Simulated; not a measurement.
# CsSnBr3: properties at the relaxed cell, part 2 of 2

The task, for CsSnBr3: relax it again with other functionals.

DFT PBE, scalar-relativistic, plane waves, PAW. The steps go on from the part before. Steps at another level of theory say so in their titles or inputs.

## (3) The cell under PBE+D3(BJ)

input.yaml reads:

```yaml
crystal:
  lattice:
    - [5.8952858325, 0.0, 0.0]
    - [0.0, 5.8952858325, 0.0]
    - [0.0, 0.0, 5.8952858325]
  atoms:
    - { symbol: Cs, position: [0.0, 0.0, 0.0] }
    - { symbol: Sn, position: [0.5, 0.5, 0.5] }
    - { symbol: Br, position: [0.5, 0.0, 0.5] }
    - { symbol: Br, position: [0.5, 0.5, 0.0] }
    - { symbol: Br, position: [0.0, 0.5, 0.5] }
basis:
  ecutwfc: 420
kpoints:
  mp_grid: { grid: [6, 6, 6] }
hamiltonian:
  xc: pbe
  dispersion: d3bj
scf:
  occupations: { method: gaussian, width: 0.02 }
output:
  forces: true
  stress: true
  eigenvalues: true
  write_density: true
  write_potential: true
  elf: true
  volumetric_format: npy
relax:
  adjacent_minimum: "off"
  f_tol: 0.005
  max_steps: 50
  cell: { stress_tol: 0.05 }
```

Launch:

```sh
> dft run input.yaml --threads 1 --pin off --max-ram 2560MiB --backend cpu --events-out ev --progress --plain --runs-dir out
```

What it wrote:

```text
Warning: RAYON_NUM_THREADS=1 ignored (pool sized by the plan → 1); use --threads N
Engine: dft, x86_64-unknown-linux-gnu
Pseudopotentials: kind: paw
Pseudopotential: Cs, paw, valence charge 9, recommended cutoff 420 eV (normal), Cs.paw
Pseudopotential: Sn, paw, valence charge 14, recommended cutoff 420 eV (normal), Sn.paw
Pseudopotential: Br, paw, valence charge 7, recommended cutoff 420 eV (normal), Br.paw
Functional definition: PBE
  parameter kappa = 0.804
  parameter beta = 0.06672455060314922
  exchange = pbe_x(kappa = kappa, mu = beta*pi^2/3)
  correlation = pbe_c(beta = beta)
Crystal: 5 atoms, lattice volume = 204.887 Å³
Basis set: ecut = 420 eV, 3959 PW (Γ), exchange–correlation on 80×80×80 points (8 copies of the dense FFT grid, shifted against one another)
Bands: 27, of which v1, the nominal top of the filled ones, is band 22 counted from 1 (21 counted from 0)
Symmetry: 48 space group operations
Space group: Pm-3m (ITA 221), of the structure as read, at distance tolerance 5.9e-5 Å
k-points: 20 of 216
Non-local potential: Cs, projectors of the file, l = 0: 3, l = 1: 2, l = 2: 2, l = 3: 2
Non-local potential: Sn, projectors of the file, l = 0: 2, l = 1: 2, l = 2: 2, l = 3: 2
Non-local potential: Br, projectors of the file, l = 0: 2, l = 1: 2, l = 2: 2
PAW form: soft (Blöchl's): semilocal exchange-correlation on the pseudo side does not see the compensation charge
PAW one-centre angular grid: Cs, 194 points (default); XC on 64 Gauss nodes
PAW one-centre angular grid: Sn, 590 points (default); XC on 64 Gauss nodes
PAW one-centre angular grid: Br, 110 points (default); XC on 64 Gauss nodes
Initial density: superposition of atomic densities (neutral atoms: chi_scale 0, normalization atom), corrected by the library's trained network
Initial wavefunctions: pseudopotential atomic-orbital guess
Functional: x = pbe(κ = 0.804, μ = 0.2195149727645171), c = pbe(β = 0.06672455060314922)
SCF iter   1: F=—  HF=-20051.781019 eV  |F-HF|=—  |Δ(HF+E_count)|=         —  Δρ=7.66e-4  dr2=4.13e-3  ethr=1.77e-3  ⟨swp⟩=8.2  Hψ=2861  notcnv=0
preconditioner: auto → Resta (q_TF=auto, 2.111 Å⁻¹)  ε∞=3.6  [insulator: Δε(μ)=0.664 eV  Ē_g=8.136 eV  σ=0.020 eV  W_gap=1.00  n_scr=26 (ndim 8)  ℏωp=13.2 eV  f_vac=0.058  D(μ)=0.00/eV (n_scr^D=0)  ε∞_Penn≈3.6]
SCF iter   2: F=—  HF=-20051.780785 eV  |F-HF|=—  |Δ(HF+E_count)|=   2.34e-4  Δρ=4.45e-4  dr2=1.42e-3  ethr=9.39e-6  ⟨swp⟩=2.9  Hψ=1249  notcnv=0  defer=20
SCF iter   3: F=—  HF=-20051.780519 eV  |F-HF|=—  |Δ(HF+E_count)|=   2.66e-4  Δρ=2.37e-4  dr2=1.39e-4  ethr=3.22e-6  ⟨swp⟩=2.4  Hψ=1030  notcnv=0  defer=20
SCF iter   4: F=—  HF=-20051.780455 eV  |F-HF|=—  |Δ(HF+E_count)|=   6.45e-5  Δρ=7.65e-5  dr2=3.12e-5  ethr=3.15e-7  ⟨swp⟩=2.0  Hψ=753  notcnv=0  defer=20
SCF iter   5: F=—  HF=-20051.780457 eV  |F-HF|=—  |Δ(HF+E_count)|=   2.83e-6  Δρ=1.97e-5  dr2=1.82e-6  ethr=7.09e-8  ⟨swp⟩=2.3  Hψ=862  notcnv=0  defer=20
SCF iter   6: F=-20051.780458 eV  HF=-20051.780458 eV  |F-HF|=5.82e-8  |Δ(HF+E_count)|=   3.75e-7  Δρ=4.16e-6  dr2=5.52e-8  ethr=2.27e-10  ⟨swp⟩=13.6  Hψ=4831  notcnv=0
SCF 1 converged in 6 iterations: F = -20051.780458 eV  dr2 = 5.52e-8
relax step   1: F+E_penalty+E_count = -20051.78045793 eV  Δ(F+E_penalty+E_count) = +0.000e0 eV  max|allowed force component| = 4.328e-28 eV/Å  Δτ_max = 0.0000 Å  P = -0.798 GPa  Ω = 204.887 Å³  (6 SCF iters, dr2 threshold 1.00e-7 eV, accepted)
Crystal: 5 atoms, lattice volume = 200.535 Å³
Basis set: ecut = 420 eV, 3887 PW (Γ), exchange–correlation on 80×80×80 points (8 copies of the dense FFT grid, shifted against one another)
Initial density: handed on by an earlier stage of this run
Initial wavefunctions: those handed on with the density
iter 1 solved again at ethr=3.60e-6 eV; its pass at ethr=3.10e-3 eV (dr2=1.58e-3 eV) is discarded
SCF iter   1: F=—  HF=-20051.797637 eV  |F-HF|=—  |Δ(HF+E_count)|=         —  Δρ=5.09e-4  dr2=1.53e-3  ethr=3.60e-6  ⟨swp⟩=2.5  Hψ=3465  notcnv=0
preconditioner: auto → Resta (q_TF=auto, 2.119 Å⁻¹)  ε∞=3.7  [insulator: Δε(μ)=0.531 eV  Ē_g=8.186 eV  σ=0.020 eV  W_gap=1.00  n_scr=26 (ndim 8)  ℏωp=13.4 eV  f_vac=0.045  D(μ)=0.00/eV (n_scr^D=0)  ε∞_Penn≈3.7]
SCF iter   2: F=—  HF=-20051.797176 eV  |F-HF|=—  |Δ(HF+E_count)|=   4.60e-4  Δρ=2.51e-4  dr2=3.62e-4  ethr=3.48e-6  ⟨swp⟩=2.5  Hψ=731  notcnv=0
SCF iter   3: F=—  HF=-20051.797038 eV  |F-HF|=—  |Δ(HF+E_count)|=   1.38e-4  Δρ=8.81e-5  dr2=3.45e-5  ethr=8.24e-7  ⟨swp⟩=2.2  Hψ=810  notcnv=0
SCF iter   4: F=—  HF=-20051.797035 eV  |F-HF|=—  |Δ(HF+E_count)|=   2.65e-6  Δρ=1.80e-5  dr2=1.35e-6  ethr=7.85e-8  ⟨swp⟩=2.2  Hψ=828  notcnv=0
SCF iter   5: F=-20051.797036 eV  HF=-20051.797036 eV  |F-HF|=4.01e-8  |Δ(HF+E_count)|=   7.32e-7  Δρ=4.14e-6  dr2=5.01e-8  ethr=1.14e-9  ⟨swp⟩=13.1  Hψ=4857  notcnv=0
SCF 2 converged in 5 iterations: F = -20051.797036 eV  dr2 = 5.01e-8
relax step   2: F+E_penalty+E_count = -20051.79703622 eV  Δ(F+E_penalty+E_count) = -1.658e-2 eV  max|allowed force component| = 9.572e-30 eV/Å  Δτ_max = 0.0000 Å  P = -0.394 GPa  Ω = 200.535 Å³  energy of the carried Pulay correction = +2.791e-4 eV  (5 SCF iters, dr2 threshold 5.00e-7 eV, accepted)
Crystal: 5 atoms, lattice volume = 196.475 Å³
iter 1 solved again at ethr=3.79e-6 eV; its pass at ethr=3.10e-3 eV (dr2=1.67e-3 eV) is discarded
SCF iter   1: F=—  HF=-20051.802550 eV  |F-HF|=—  |Δ(HF+E_count)|=         —  Δρ=4.85e-4  dr2=1.34e-3  ethr=3.79e-6  ⟨swp⟩=3.0  Hψ=3487  notcnv=0
preconditioner: auto → Resta (q_TF=auto, 2.126 Å⁻¹)  ε∞=3.7  [insulator: Δε(μ)=0.425 eV  Ē_g=8.261 eV  σ=0.020 eV  W_gap=1.00  n_scr=26 (ndim 8)  ℏωp=13.5 eV  f_vac=0.042  D(μ)=0.00/eV (n_scr^D=0)  ε∞_Penn≈3.7]
SCF iter   2: F=—  HF=-20051.802144 eV  |F-HF|=—  |Δ(HF+E_count)|=   4.06e-4  Δρ=2.42e-4  dr2=3.21e-4  ethr=3.06e-6  ⟨swp⟩=2.7  Hψ=774  notcnv=0
SCF iter   3: F=—  HF=-20051.801999 eV  |F-HF|=—  |Δ(HF+E_count)|=   1.45e-4  Δρ=8.07e-5  dr2=3.03e-5  ethr=7.28e-7  ⟨swp⟩=2.1  Hψ=782  notcnv=0
SCF iter   4: F=—  HF=-20051.801996 eV  |F-HF|=—  |Δ(HF+E_count)|=   2.26e-6  Δρ=1.80e-5  dr2=1.17e-6  ethr=6.90e-8  ⟨swp⟩=2.4  Hψ=885  notcnv=0
SCF iter   5: F=-20051.801997 eV  HF=-20051.801997 eV  |F-HF|=1.67e-8  |Δ(HF+E_count)|=   6.88e-7  Δρ=4.66e-6  dr2=4.18e-8  ethr=8.80e-10  ⟨swp⟩=12.8  Hψ=4836  notcnv=0
SCF 3 converged in 5 iterations: F = -20051.801997 eV  dr2 = 4.18e-8
relax step   3: F+E_penalty+E_count = -20051.80199715 eV  Δ(F+E_penalty+E_count) = -4.961e-3 eV  max|allowed force component| = 1.603e-29 eV/Å  Δτ_max = 0.0000 Å  P = +0.031 GPa  Ω = 196.475 Å³  energy of the carried Pulay correction = +5.449e-4 eV  (5 SCF iters, dr2 threshold 3.87e-7 eV, accepted)
Initial wavefunctions: pseudopotential atomic-orbital guess (no wavefunctions were taken with the density)
iter 1 solved again at ethr=2.52e-7 eV; its pass at ethr=3.10e-3 eV (dr2=1.11e-4 eV) is discarded
SCF iter   1: F=—  HF=-20051.801452 eV  |F-HF|=—  |Δ(HF+E_count)|=         —  Δρ=2.35e-5  dr2=2.10e-7  ethr=2.52e-7  ⟨swp⟩=3.6  Hψ=4572  notcnv=0
preconditioner: auto → Resta (q_TF=auto, 2.126 Å⁻¹)  ε∞=3.7  [insulator: Δε(μ)=0.434 eV  Ē_g=8.268 eV  σ=0.020 eV  W_gap=1.00  n_scr=26 (ndim 8)  ℏωp=13.5 eV  f_vac=0.042  D(μ)=0.00/eV (n_scr^D=0)  ε∞_Penn≈3.7]
SCF iter   2: F=—  HF=-20051.801422 eV  |F-HF|=—  |Δ(HF+E_count)|=   3.01e-5  Δρ=1.11e-5  dr2=5.42e-8  ethr=4.78e-10  ⟨swp⟩=3.0  Hψ=1215  notcnv=0
SCF iter   3: F=—  HF=-20051.801422 eV  |F-HF|=—  |Δ(HF+E_count)|=   1.68e-7  Δρ=3.05e-6  dr2=5.84e-9  ethr=1.23e-10  ⟨swp⟩=2.8  Hψ=943  notcnv=0
SCF iter   4: F=—  HF=-20051.801422 eV  |F-HF|=—  |Δ(HF+E_count)|=   1.41e-8  Δρ=3.52e-7  dr2=4.05e-10  ethr=1.33e-11  ⟨swp⟩=2.7  Hψ=911  notcnv=0
SCF iter   5: F=—  HF=-20051.801422 eV  |F-HF|=—  |Δ(HF+E_count)|=  4.80e-10  Δρ=1.61e-7  dr2=6.47e-11  ethr=1.00e-12  ⟨swp⟩=2.0  Hψ=785  notcnv=0
SCF iter   6: F=-20051.801422 eV  HF=-20051.801422 eV  |F-HF|=7.28e-12  |Δ(HF+E_count)|=  9.46e-11  Δρ=1.76e-8  dr2=6.37e-13  ethr=1.00e-12  ⟨swp⟩=6.3  Hψ=2733  notcnv=0
SCF 4 converged in 6 iterations: F = -20051.801422 eV  dr2 = 6.37e-13
relax step   4: F+E_penalty+E_count = -20051.80142190 eV  Δ(F+E_penalty+E_count) = +5.753e-4 eV  max|allowed force component| = 1.867e-29 eV/Å  Δτ_max = 0.0000 Å  P = +0.032 GPa  Ω = 196.475 Å³  stress off target by 3.23e-2 GPa  SCF on the basis re-selected at this cell (its energy is not comparable with the rows above)  (6 SCF iters)
basis re-selected at this cell: Δ(F+E_penalty+E_count) = +5.753e-4 eV, ΔP = +0.001 GPa vs the last step (what re-selecting the basis moved, of the pressure what is left beyond the Pulay correction that the steps carried, after the strain that the cell walked since its last selection, with what the two solves' SCF thresholds leave and, on support functions, any second-order correction that the steps lacked; it is no measure of the basis error at this ecutwfc). This SCF's stress stands 3.23e-2 GPa from its target on what of the cell is left free (relax.cell.stress_tol is 5.00e-2 GPa) and its largest allowed force component is 1.87e-29 eV/Å (relax.f_tol is 5.00e-3 eV/Å): within both
SCF converged after 6 iterations
Free energy (F): -20051.801422 eV
Harris-Foulkes:  -20051.801422 eV  (|F-HF|=7.28e-12)
Internal energy: -20051.801422 eV  (E = F + TS)
E sigma→0 (E₀):  -20051.801422 eV
Fermi energy:    4.964039 eV
--- Per-component energies (eV) ---
  E_band       = -283.916690
  E_kinetic    = 726.888529
  E_local      = -2520.120969  (includes V_loc(G=0)·N_el)
  E_nonlocal   = 207.983888
  E_hartree    = 1119.292986
  E_xc         = -1351.512372
  E_vxc        = -534.011059  (∫ρ·V_xc dr)
  E_paw        = -15938.400396  (= ΣΔE_a)
  E_vpaw       = -403.243019  (= ΣTr[D̂ρ^β])
  E_aug_tail   = -0.000002  (compensation charges beyond the density's cutoff)
  E_ewald      = -2294.843554
  E_disp       = -1.089533  (pairwise vdW)
  E_smearing   = -0.000000  (= −TS)
  E_closure    = -0.000000  (closes the sum)
  Σ components = -20051.801422   (vs F -20051.801422, Δ=0.00e0)
--- Forces (eV/Å), atoms counted from 1 ---
  atom   1  Cs     0.00000000    -0.00000000    -0.00000000
  atom   2  Sn     0.00000000     0.00000000     0.00000000
  atom   3  Br    -0.00000000     0.00000000     0.00000000
  atom   4  Br     0.00000000    -0.00000000    -0.00000000
  atom   5  Br     0.00000000     0.00000000     0.00000000
  max |Σ_I F_I| component: 2.24e-29 eV/Å
--- Stress (GPa, compression-positive) ---
        0.032291      -0.000000      -0.000000
       -0.000000       0.032291       0.000000
       -0.000000       0.000000       0.032291
  P = ⅓ Tr σ = 0.0323 GPa (0.323 kbar)
--- Band table (eV; the first three rows and the last of 20) ---
  k-point 0: bands = ["-17.5935", "-17.5152", "-17.5152", "-17.4859", "-17.4859", "-17.4859", "-11.0144", "-10.4703", "-10.4703", "-4.3979", "-4.3979", "-4.3979", "-1.5640", "-0.6265", "-0.6265", "-0.6265", "1.6273", "1.6273", "1.6273", "1.7654", "1.7654", "1.7654", "6.9086", "7.9232", "7.9232", "8.5757", "8.5757"]
  k-point 1: bands = ["-17.5932", "-17.5152", "-17.5136", "-17.4859", "-17.4859", "-17.4859", "-10.9870", "-10.5063", "-10.4697", "-4.3942", "-4.3942", "-4.3940", "-2.0559", "-0.6041", "-0.6041", "0.0673", "1.5891", "1.5891", "1.5913", "1.7286", "1.7286", "1.7825", "7.1914", "8.0976", "8.1427", "8.6764", "8.7541"]
  k-point 2: bands = ["-17.5925", "-17.5152", "-17.5103", "-17.4860", "-17.4860", "-17.4859", "-10.9147", "-10.5962", "-10.4687", "-4.3868", "-4.3868", "-4.3863", "-2.5412", "-0.5568", "-0.5568", "0.8035", "1.4995", "1.4995", "1.5221", "1.6683", "1.6683", "2.1572", "7.1008", "7.9034", "8.5710", "8.6602", "8.9646"]
  k-point 19: bands = ["-17.5902", "-17.5054", "-17.5054", "-17.4863", "-17.4863", "-17.4863", "-10.6604", "-10.6604", "-10.6604", "-4.4377", "-4.4377", "-4.4377", "-4.1706", "0.8562", "0.8562", "0.8562", "1.3413", "1.3413", "2.1367", "2.1367", "2.1367", "4.7478", "5.1813", "5.1813", "5.1813", "8.3936", "9.0027"]
--- Relaxed structure (3 steps of the walk, 3 accepted, 1 SCFs on fresh bases) ---
  F+E_penalty+E_count = -20051.80142190 eV   max|allowed force component| = 1.867e-29 eV/Å   (the final SCF, on the basis selected at the relaxed cell)
  cell:  # Å, volume = 196.4751 Å³
    - [5.8134756385250554, -4.81482486096809e-35, 8.345696425678021e-34]
    - [-4.81482486096809e-35, 5.8134756385250554, 0.0]
    - [1.0913603018194335e-33, 0.0, 5.8134756385250554]
  atoms:
    - { symbol: Cs, position: [4.954795801299003e-35, 2.450173747846808e-35, -7.078279716094459e-36] }
    - { symbol: Sn, position: [0.5, 0.5, 0.5] }
    - { symbol: Br, position: [0.5, 8.167245826821582e-36, 0.5] }
    - { symbol: Br, position: [0.5, 0.5, -7.078279715777524e-36] }
    - { symbol: Br, position: [-9.201763630786916e-35, 0.5, 0.5] }
```

Run time: 8.1 s. Hardware: 1 thread of AMD EPYC 9R45 (Zen 5), shared host; peak memory 0.54 GiB.

Relaxation path:

| step | E - E(step 1) (eV/cell) | largest force component (eV/Å) | pressure (GPa) | volume (Å³) |
| --- | --- | --- | --- | --- |
| 1 | 0.0000 | 0.0000 | -0.80 | 204.89 |
| 2 | -0.0166 | 0.0000 | -0.39 | 200.53 |
| 3 | -0.0215 | 0.0000 | 0.03 | 196.48 |
| 4 | -0.0210 | 0.0000 | 0.03 | 196.48 |

Step 1 is the start. Step 4 repeats the geometry before it on a plane-wave basis chosen anew for that cell, so its energy need not be comparable with the rows above.

|  | before | after | change |
| --- | --- | --- | --- |
| a (Å) | 5.895 | 5.813 | -1.4 % |
| b (Å) | 5.895 | 5.813 | -1.4 % |
| c (Å) | 5.895 | 5.813 | -1.4 % |
| volume (Å³/atom) | 40.98 | 39.30 | -4.1 % |
| shortest distance (Å) | 2.948 | 2.907 | -1.4 % |
| space group (0.01 Å) | Pm-3m | Pm-3m | same |

The run keeps the 48 symmetry operations of the start, so it could not have lowered the symmetry.

Density in a lattice plane of the grid's cell (edges 5.81 and 5.81 Å, at 0.500 of the third edge), which holds Sn and Br.

Values in e/Å³, 12 rows by 12 columns:
```
 0.01  0.01  0.02  0.10  0.45  1.08  0.92  1.08  0.45  0.10  0.02  0.01
 0.02  0.02  0.02  0.05  0.18  0.47  0.68  0.47  0.18  0.05  0.02  0.02
 0.13  0.10  0.05  0.04  0.09  0.19  0.26  0.19  0.09  0.04  0.05  0.10
 0.66  0.45  0.18  0.09  0.14  0.37  0.59  0.37  0.14  0.09  0.18  0.45
 0.99  1.08  0.47  0.19  0.37  2.37  5.88  2.37  0.37  0.19  0.47  1.08
 0.07  0.92  0.68  0.26  0.59  5.88 16.45  5.88  0.59  0.26  0.68  0.92
 0.99  1.08  0.47  0.19  0.37  2.37  5.88  2.37  0.37  0.19  0.47  1.08
 0.66  0.45  0.18  0.09  0.14  0.37  0.59  0.37  0.14  0.09  0.18  0.45
 0.13  0.10  0.05  0.04  0.09  0.19  0.26  0.19  0.09  0.04  0.05  0.10
 0.02  0.02  0.02  0.05  0.18  0.47  0.68  0.47  0.18  0.05  0.02  0.02
 0.01  0.01  0.02  0.10  0.45  1.08  0.92  1.08  0.45  0.10  0.02  0.01
 0.00  0.01  0.02  0.13  0.66  0.99  0.07  0.99  0.66  0.13  0.02  0.01
```
Columns run along the first of these edges and rows up along the second, over one cell in 12 and 12 even steps from the bottom left corner. Atoms in the plane (fractional): Sn at (0.50, 0.50), Br at (0.50, 1.00), Br at (1.00, 0.50).

ELF in the same plane.

Ten even steps from '0' (0.00) to '9' (0.89):
```
000014799961016999741000
000002589997679998520000
110000257899999875200001
442100024567776542000124
876410001233333210001467
998742111223332211124789
999874222333333322247899
789985323432123432358998
015996333310001333369951
003896333300000333369830
015996333310001333369951
789985323432123432358998
999874222333333322247899
998742111223332211124789
876410001233333210001467
442100024567776542000124
110000257899999875200001
000002589997679998520000
000014799961016999741000
000025899940004999852000
```
Columns run along the first of these edges and rows up along the second, over one cell in 24 and 20 even steps from the bottom left corner. Atoms in the plane (fractional): Sn at (0.50, 0.50), Br at (0.50, 1.00), Br at (1.00, 0.50).

Both are smooth fields of the valence electrons: close to the nuclei they are not physical.

Maxima of ELF outside the ion cores: 0.90 in the shell around Br, 0.9 Å from Br.

## (4) A run with other settings

input.yaml reads:

```yaml
crystal:
  lattice:
    - [5.8134756385, 0.0, 0.0]
    - [0.0, 5.8134756385, 0.0]
    - [0.0, 0.0, 5.8134756385]
  atoms:
    - { symbol: Cs, position: [0.0, 0.0, 0.0] }
    - { symbol: Sn, position: [0.5, 0.5, 0.5] }
    - { symbol: Br, position: [0.5, 0.0, 0.5] }
    - { symbol: Br, position: [0.5, 0.5, 0.0] }
    - { symbol: Br, position: [0.0, 0.5, 0.5] }
basis:
  ecutwfc: 420
kpoints:
  mp_grid: { grid: [6, 6, 6] }
hamiltonian:
  xc: pbe
  dispersion: d3bj
scf:
  occupations: { method: fermi_dirac, width: 0.3 }
  n_extra_bands: 0
  max_iter: 60
output:
  forces: true
  eigenvalues: true
  stress: true
```

Launch:

```sh
> dft run input.yaml --threads 1 --pin off --max-ram 2560MiB --backend cpu --events-out ev --progress --plain --runs-dir out
```

What it wrote:

```text
Error: inconsistent input (scf.n_extra_bands, scf.occupations.method): n_bands = 22 leaves no empty band above the 22 bands per channel that the deck's 44 electrons occupy, and the occupations search for the Fermi level (a smearing at a finite width, or tetrahedra): a level found among occupied bands alone can fill a metal as an insulator; raise scf.n_extra_bands until at least 23 bands are solved (omitted, it auto-derives to 31) (see scf.n_extra_bands in the input reference)
```

Wall time 0.05 s (1 thread of AMD EPYC 9R45 (Zen 5), shared host); peak memory 0.098 GiB.

## (5) Why it ended so

The run ended at the input check. It says: «inconsistent input (scf.n_extra_bands, scf.occupations.method): n_bands = 22 leaves no empty band above the 22 bands per channel that the deck's 44 electrons occupy ...»

In the input, scf.occupations.method is fermi_dirac; scf.occupations.width is 0.3; scf.n_extra_bands is 0. The band count leaves no room above the highest filled state.

Fix: delete scf.n_extra_bands (the default then holds) and set scf.occupations.method to gaussian and scf.occupations.width to 0.02.

## (6) One structure, several functionals

Lengths are those of the vectors of the cell that was run.

| functional | a (Å) | b (Å) | c (Å) | volume (Å³/atom) | against the listed cell | gap on the mesh (eV) |
| --- | --- | --- | --- | --- | --- | --- |
| PBE | 5.895 | 5.895 | 5.895 | 40.98 | +2.9 % | 0.65 |
| PBEsol | 5.765 | 5.765 | 5.765 | 38.33 | -3.7 % | 0.22 |
| PBE+D3(BJ) | 5.813 | 5.813 | 5.813 | 39.30 | -1.3 % | 0.43 |

## (7) What came out

What follows sums up all 2 parts.

| quantity | value |
| --- | --- |
| step 4, run with occupations.method fermi_dirac, occupations.width 0.3, n_extra_bands 0 (against step 3) | refused |

The volumes rise in the order PBEsol, PBE+D3(BJ), PBE, over 6.9 %. A measured lattice constant a of CsSnBr3 is 5.8031 Å (300 K; powder; “Influence of hidden halogen mobility on local structure of CsSn(Cl1−xBrx)3 mixed-halide perovskites by solid-state NMR”, 2020, pmc:8179406); the calculated 5.765 Å misses it by -0.7 %. 3 values of this kind are on record (5.7848 to 5.8031 Å); this one was drawn at random among those near their median, those with a stated uncertainty first. That is the cell relaxed with PBEsol. The calculation is for a static lattice.
